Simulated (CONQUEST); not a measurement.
# SrPb: equation of state with PBE

The system is SrPb.

```
CELL_PARAMETERS angstrom
4.64800 0.00000 0.00000
0.00000 5.01800 0.00000
0.00000 0.00000 12.23000
ATOMIC_POSITIONS crystal
Pb 0.25000 0.00000 0.57800
Pb 0.25000 0.50000 0.07800
Pb 0.75000 0.00000 0.42200
Pb 0.75000 0.50000 0.92200
Sr 0.25000 0.00000 0.86800
Sr 0.25000 0.50000 0.36800
Sr 0.75000 0.00000 0.13200
Sr 0.75000 0.50000 0.63200
```

```yaml
Program: CONQUEST 1.3
Task: equation of state
Functional: PBE
Potentials_or_basis: PseudoDojo NC PBE, DZP, grid of 48 × 48 × 120 points
k_mesh: 6 × 6 × 3
Occupations: fermi-dirac, width 0.05 eV
Spin: no spin polarisation
```

```
Equilibrium volume                        : 38.40 Å³/atom (rough: see the caveat)
Bulk modulus at fixed shape and positions : 29 GPa (rough)
```

Energy against volume, from the lowest point:
| volume (Å³/atom) | energy (meV/atom) |
| --- | --- |
| 33.517 | 70.37 |
| 34.230 | 49.48 |
| 34.943 | 32.42 |
| 35.656 | 19.40 |
| 36.369 | 9.95 |
| 37.082 | 3.60 |
| 37.795 | 0.00 |

All runs of the series together: 52 min on 1 thread of AMD EPYC 7571, with other jobs on the host.

Caveat: the minimum lies near or beyond the end of the volumes run; the DZP basis gives volumes some 2 % larger than converged bases do, and moduli off by several per cent; the cell was scaled at fixed shape and fractional positions, which overstates the stiffness of a crystal with free parameters, most of all of layers and chains; the basis of atomic orbitals isn't converged, which shifts pressures, moduli and gaps. The run has no spin-orbit coupling, so splittings on Pb are missing.
